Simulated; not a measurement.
# ScBi (Fm-3m): reference runs

Reference runs on ScBi: the cell as given and a disturbed copy.

Everything below comes from runs of the program. Logs are shortened: lines on timing, memory, paths and dates and some standing lists are left out, and cuts for length are marked.

## 1. Starting point

The structure is cubic, space group Fm-3m (No. 225). Conventional cell: a = 6.024 Å, b = 6.024 Å, c = 6.024 Å, α = 90.00°, β = 90.00°, γ = 90.00°. Around Bi (site symmetry m-3m) lie 6 Sc at 3.01 Å. Sc (site symmetry m-3m) has 6 Bi at 3.01 Å as nearest neighbours.

The cell comes from a database or a generator and needn't be the stable form of this composition.

## 2. Single point, PBE

input.yaml reads:

```yaml
crystal:
  lattice:
    - [0.0, 3.0120973178, 3.0120973178]
    - [3.0120973178, 0.0, 3.0120973178]
    - [3.0120973178, 3.0120973178, 0.0]
  atoms:
    - { symbol: Bi, position: [0.0, 0.0, 0.0] }
    - { symbol: Sc, position: [0.5, 0.5, 0.5] }
hamiltonian:
  xc: pbe
  pseudopotentials: { kind: paw }
kpoints:
  mp_grid: { grid: [8, 8, 8] }
scf:
  occupations: { method: fermi_dirac, width: 0.05 }
output:
  forces: true
  stress: true
  eigenvalues: true
```

Potentials or basis: built-in PAW.

Started as:

```
> dft run input.yaml --threads 2 --pin off --max-ram 5120MiB --backend cpu --events-out ev --progress --plain --runs-dir out
```

Log:

```text
Warning: RAYON_NUM_THREADS=2 ignored (pool sized by the plan → 2); use --threads N
Engine: dft, aarch64-unknown-linux-gnu
Pseudopotentials: kind: paw
Pseudopotential: Bi, paw, valence charge 15, recommended cutoff 420 eV (normal), Bi.paw
Pseudopotential: Sc, paw, valence charge 11, recommended cutoff 420 eV (normal), Sc.paw
Functional definition: PBE
  parameter kappa = 0.804
  parameter beta = 0.06672455060314922
  exchange = pbe_x(kappa = kappa, mu = beta*pi^2/3)
  correlation = pbe_c(beta = beta)
Crystal: 2 atoms, lattice volume = 54.656 Å³
Basis set: ecut = 420 eV, 1067 PW (Γ), exchange–correlation on 60×60×60 points (8 copies of the dense FFT grid, shifted against one another)
Bands: 17, of which v1, the nominal top of the filled ones, is band 13 counted from 1 (12 counted from 0)
Symmetry: 48 space group operations
Space group: Fm-3m (ITA 225), of the structure as read, at distance tolerance 3.8e-5 Å
k-points: 29 of 512
Non-local potential: Bi, projectors of the file, l = 0: 2, l = 1: 2, l = 2: 2, l = 3: 2
Non-local potential: Sc, projectors of the file, l = 0: 3, l = 1: 2, l = 2: 3, l = 3: 1
PAW form: soft (Blöchl's): semilocal exchange-correlation on the pseudo side does not see the compensation charge
PAW one-centre angular grid: Bi, 590 points (default); XC on 64 Gauss nodes
PAW one-centre angular grid: Sc, 590 points (default); XC on 64 Gauss nodes
Initial density: superposition of atomic densities (neutral atoms: chi_scale 0, normalization atom), corrected by the library's trained network
Initial wavefunctions: pseudopotential atomic-orbital guess
Functional: x = pbe(κ = 0.804, μ = 0.2195149727645171), c = pbe(β = 0.06672455060314922)
SCF iter   1: F=—  HF=-14533.723295 eV  |F-HF|=—  |Δ(HF+E_count)|=         —  Δρ=1.85e-3  dr2=3.27e-3  ethr=1.77e-3  ⟨swp⟩=4.6  Hψ=2096  notcnv=0
preconditioner: auto → Kerker (q_TF=auto, 2.411 Å⁻¹)  [metal: Δε(μ)=0.060 eV  Ē_g=5.991 eV  σ=0.050 eV  W_gap=0.28  n_scr=14 (ndim 8)  ℏωp=14.2 eV  f_vac=0.000  D(μ)=0.62/eV (n_scr^D=0)]
SCF iter   2: F=—  HF=-14533.723095 eV  |F-HF|=—  |Δ(HF+E_count)|=   2.00e-4  Δρ=6.54e-4  dr2=2.64e-4  ethr=1.26e-5  ⟨swp⟩=2.4  Hψ=1018  notcnv=0
SCF iter   3: F=—  HF=-14533.723173 eV  |F-HF|=—  |Δ(HF+E_count)|=   7.80e-5  Δρ=3.68e-4  dr2=7.20e-5  ethr=1.01e-6  ⟨swp⟩=2.1  Hψ=583  notcnv=0
SCF iter   4: F=—  HF=-14533.723210 eV  |F-HF|=—  |Δ(HF+E_count)|=   3.68e-5  Δρ=6.92e-5  dr2=4.49e-6  ethr=2.77e-7  ⟨swp⟩=2.0  Hψ=589  notcnv=0
SCF iter   5: F=—  HF=-14533.723210 eV  |F-HF|=—  |Δ(HF+E_count)|=   1.22e-7  Δρ=1.73e-5  dr2=2.01e-7  ethr=1.73e-8  ⟨swp⟩=2.6  Hψ=762  notcnv=0
SCF iter   6: F=-14533.723210 eV  HF=-14533.723210 eV  |F-HF|=1.98e-8  |Δ(HF+E_count)|=   3.59e-8  Δρ=6.63e-6  dr2=2.10e-8  ethr=3.85e-10  ⟨swp⟩=4.7  Hψ=1885  notcnv=0
SCF 1 converged in 6 iterations: F = -14533.723210 eV  dr2 = 2.10e-8
SCF converged after 6 iterations
Free energy (F): -14533.723210 eV
Harris-Foulkes:  -14533.723210 eV  (|F-HF|=1.98e-8)
Internal energy: -14533.718206 eV  (E = F + TS)
E sigma→0 (E₀):  -14533.720708 eV
Entropy (-TS):   -0.005004 eV (-2.502 meV/atom)
Fermi energy:    10.837926 eV
--- Per-component energies (eV) ---
  E_band       = -248.088215
  E_kinetic    = 565.759141
  E_local      = -2300.107473  (includes V_loc(G=0)·N_el)
  E_nonlocal   = 640.162961
  E_hartree    = 761.361680
  E_xc         = -255.701246
  E_vxc        = -273.887449  (∫ρ·V_xc dr)
  E_paw        = -11619.459754  (= ΣΔE_a)
  E_vpaw       = -402.741644  (= ΣTr[D̂ρ^β])
  E_aug_tail   = -0.000427  (compensation charges beyond the density's cutoff)
  E_ewald      = -2325.733087
  E_smearing   = -0.005004  (= −TS)
  E_closure    = 0.000000  (closes the sum)
  Σ components = -14533.723210   (vs F -14533.723210, Δ=0.00e0)
--- Forces (eV/Å), atoms counted from 1 ---
  atom   1  Bi    -0.00000000     0.00000000     0.00000000
  atom   2  Sc     0.00000000    -0.00000000     0.00000000
  max |Σ_I F_I| component: 7.67e-29 eV/Å
--- Stress (GPa, compression-positive) ---
        0.226476       0.000000      -0.000000
       -0.000000       0.226476      -0.000000
       -0.000000      -0.000000       0.226476
  P = ⅓ Tr σ = 0.2265 GPa (2.265 kbar)
--- Band table (eV; the first three rows and the last of 29) ---
  k-point 0: bands = ["-39.4092", "-18.0253", "-18.0253", "-18.0253", "-11.3729", "-11.3729", "-11.3195", "-11.3195", "-11.3195", "-0.8295", "11.4917", "11.4917", "11.4917", "11.8456", "11.8456", "12.0128", "12.0128"]
  k-point 1: bands = ["-39.4089", "-18.0300", "-18.0270", "-18.0270", "-11.3691", "-11.3691", "-11.3182", "-11.3171", "-11.3171", "-0.6862", "10.1493", "10.7710", "10.7710", "11.6560", "11.6560", "11.9709", "13.1522"]
  k-point 2: bands = ["-39.4083", "-18.0414", "-18.0311", "-18.0311", "-11.3603", "-11.3603", "-11.3153", "-11.3111", "-11.3111", "-0.2981", "8.2513", "9.9148", "9.9148", "11.9125", "11.9125", "12.0700", "14.3518"]
  k-point 28: bands = ["-39.4071", "-18.0429", "-18.0429", "-18.0422", "-11.3722", "-11.3494", "-11.3095", "-11.3095", "-11.2905", "0.5712", "7.9454", "7.9454", "8.4882", "12.3260", "12.3260", "12.5956", "12.7224"]
```

It took 0.75 s on 2 threads of Arm Neoverse V2, shared host; peak memory 0.33 GiB.

What came out:

- Free energy: -14533.7232 eV
- Pressure: 0.2 GPa
- Band gap on the k mesh: none (metal or under the smearing width)

Caveat: spin-orbit coupling is left out, which moves the levels of the heavy elements.

## 3. Single point, PBE (atoms moved at random, drawn with an rms of 0.05 Å)

input.yaml: that of step 2 with these lines changed.

```diff
@@ -6,4 +6,4 @@
   atoms:
-    - { symbol: Bi, position: [0.0, 0.0, 0.0] }
-    - { symbol: Sc, position: [0.5, 0.5, 0.5] }
+    - { symbol: Bi, position: [-0.009472, 0.000365, 0.00916] }
+    - { symbol: Sc, position: [0.506125, 0.494975, 0.498697] }
 hamiltonian:
```

Potentials or basis: built-in PAW.

Started as:

```
> dft run input.yaml --threads 2 --pin off --max-ram 5120MiB --backend cpu --events-out ev --progress --plain --runs-dir out
```

Log:

```text
Warning: RAYON_NUM_THREADS=2 ignored (pool sized by the plan → 2); use --threads N
[... 9 set-up lines as earlier in the session ...]
Crystal: 2 atoms, lattice volume = 54.656 Å³
Basis set: ecut = 420 eV, 1067 PW (Γ), exchange–correlation on 60×60×60 points (8 copies of the dense FFT grid, shifted against one another)
Bands: 17, of which v1, the nominal top of the filled ones, is band 13 counted from 1 (12 counted from 0)
Symmetry: 1 space group operations
Space group: P1 (ITA 1), of the structure as read, at distance tolerance 3.8e-5 Å
k-points: 260 of 512 (time reversal used)
[... 8 set-up lines as earlier in the session ...]
SCF iter   1: F=—  HF=-14533.715259 eV  |F-HF|=—  |Δ(HF+E_count)|=         —  Δρ=1.86e-3  dr2=3.33e-3  ethr=1.77e-3  ⟨swp⟩=4.4  Hψ=18499  notcnv=0
preconditioner: auto → Kerker (q_TF=auto, 2.411 Å⁻¹)  [metal: Δε(μ)=0.070 eV  Ē_g=5.991 eV  σ=0.050 eV  W_gap=0.32  n_scr=14 (ndim 8)  ℏωp=14.2 eV  f_vac=0.000  D(μ)=0.59/eV (n_scr^D=0)]
SCF iter   2: F=—  HF=-14533.715103 eV  |F-HF|=—  |Δ(HF+E_count)|=   1.56e-4  Δρ=6.57e-4  dr2=2.70e-4  ethr=1.28e-5  ⟨swp⟩=2.4  Hψ=9138  notcnv=0
SCF iter   3: F=—  HF=-14533.715181 eV  |F-HF|=—  |Δ(HF+E_count)|=   7.71e-5  Δρ=3.70e-4  dr2=7.35e-5  ethr=1.04e-6  ⟨swp⟩=2.1  Hψ=5173  notcnv=0
SCF iter   4: F=—  HF=-14533.715221 eV  |F-HF|=—  |Δ(HF+E_count)|=   4.09e-5  Δρ=6.95e-5  dr2=4.53e-6  ethr=2.83e-7  ⟨swp⟩=2.0  Hψ=5244  notcnv=0
SCF iter   5: F=—  HF=-14533.715222 eV  |F-HF|=—  |Δ(HF+E_count)|=   1.74e-7  Δρ=1.73e-5  dr2=2.08e-7  ethr=1.74e-8  ⟨swp⟩=2.4  Hψ=6401  notcnv=0
SCF iter   6: F=-14533.715222 eV  HF=-14533.715222 eV  |F-HF|=1.91e-8  |Δ(HF+E_count)|=   4.84e-8  Δρ=6.35e-6  dr2=1.93e-8  ethr=3.85e-10  ⟨swp⟩=4.7  Hψ=16542  notcnv=0
SCF 1 converged in 6 iterations: F = -14533.715222 eV  dr2 = 1.93e-8
SCF converged after 6 iterations
Free energy (F): -14533.715222 eV
Harris-Foulkes:  -14533.715222 eV  (|F-HF|=1.91e-8)
Internal energy: -14533.710362 eV  (E = F + TS)
E sigma→0 (E₀):  -14533.712792 eV
Entropy (-TS):   -0.004860 eV (-2.430 meV/atom)
Fermi energy:    10.836582 eV
--- Per-component energies (eV) ---
  E_band       = -248.092158
  E_kinetic    = 565.792015
  E_local      = -2300.746379  (includes V_loc(G=0)·N_el)
  E_nonlocal   = 640.165766
  E_hartree    = 761.667112
  E_xc         = -255.711471
  E_vxc        = -273.900939  (∫ρ·V_xc dr)
  E_paw        = -11619.459231  (= ΣΔE_a)
  E_vpaw       = -402.739327  (= ΣTr[D̂ρ^β])
  E_aug_tail   = -0.000428  (compensation charges beyond the density's cutoff)
  E_ewald      = -2325.417745
  E_smearing   = -0.004860  (= −TS)
  E_closure    = -0.000000  (closes the sum)
  Σ components = -14533.715222   (vs F -14533.715222, Δ=0.00e0)
--- Forces (eV/Å), atoms counted from 1 ---
  atom   1  Bi    -0.22018953     0.07072668     0.14100909
  atom   2  Sc     0.22019008    -0.07072673    -0.14100937
  max |Σ_I F_I| component: 5.46e-7 eV/Å
--- Stress (GPa, compression-positive) ---
        0.387359       0.026074       0.051794
        0.026074       0.237194      -0.016812
        0.051794      -0.016812       0.289088
  P = ⅓ Tr σ = 0.3045 GPa (3.045 kbar)
--- Band table (eV; the first three rows and the last of 260) ---
  k-point 0: bands = ["-39.4085", "-18.0254", "-18.0250", "-18.0248", "-11.3733", "-11.3729", "-11.3200", "-11.3199", "-11.3195", "-0.8298", "11.4421", "11.4583", "11.4882", "11.7312", "11.8066", "12.0641", "12.0915"]
  k-point 1: bands = ["-39.4082", "-18.0298", "-18.0268", "-18.0266", "-11.3696", "-11.3691", "-11.3186", "-11.3177", "-11.3172", "-0.6866", "10.1327", "10.7617", "10.7761", "11.6526", "11.6586", "11.9699", "13.1655"]
  k-point 2: bands = ["-39.4076", "-18.0411", "-18.0309", "-18.0307", "-11.3608", "-11.3604", "-11.3157", "-11.3117", "-11.3112", "-0.2988", "8.2480", "9.9119", "9.9180", "11.9101", "11.9122", "12.0689", "14.3565"]
  k-point 259: bands = ["-39.4067", "-18.0569", "-18.0368", "-18.0363", "-11.3491", "-11.3486", "-11.3114", "-11.3024", "-11.3023", "0.4154", "6.2358", "9.1863", "9.1901", "12.3661", "12.3675", "12.6124", "14.0723"]
```

It took 7.5 s on 2 threads of Arm Neoverse V2, shared host; peak memory 0.54 GiB.

Results:

```yaml
Free_energy: -14533.7152 eV
Pressure: 0.3 GPa
Largest_force: 0.271 eV/Å
Band_gap_on_the_k_mesh: none (metal or under the smearing width)
```

Forces in eV/Å, atoms in the order of the input:
```
Bi  -0.220  0.071  0.141
Sc   0.220 -0.071 -0.141
```

Stress tensor (GPa, compression positive):
```
 0.39  0.03  0.05
 0.03  0.24 -0.02
 0.05 -0.02  0.29
```

Levels at points of the mesh, in eV from the Fermi level:
```csv
k point,band 10,band 11,band 12,band 13,band 14,band 15,band 16,band 17
"(0.00, 0.00, 0.00)",-11.67,0.61,0.62,0.65,0.89,0.97,1.23,1.25
"(0.00, 0.00, -0.50)",-10.42,-4.60,-1.65,-1.65,1.53,1.53,1.78,3.24
"(0.00, -0.50, 0.00)",-10.42,-4.60,-1.65,-1.65,1.53,1.53,1.78,3.24
"(0.00, -0.50, -0.50)",-10.38,-3.64,-0.99,-0.98,-0.42,1.43,1.88,1.88
"(-0.50, 0.00, 0.00)",-10.42,-4.60,-1.65,-1.65,1.53,1.53,1.78,3.25
"(-0.50, 0.00, -0.50)",-10.38,-3.64,-1.01,-0.98,-0.40,1.43,1.88,1.89
"(-0.50, -0.50, 0.00)",-10.38,-3.64,-1.01,-0.98,-0.40,1.43,1.88,1.89
"(-0.50, -0.50, -0.50)",-10.42,-4.60,-1.65,-1.65,1.53,1.53,1.78,3.24
```

Caveat: spin-orbit coupling is left out, which moves the levels of the heavy elements.
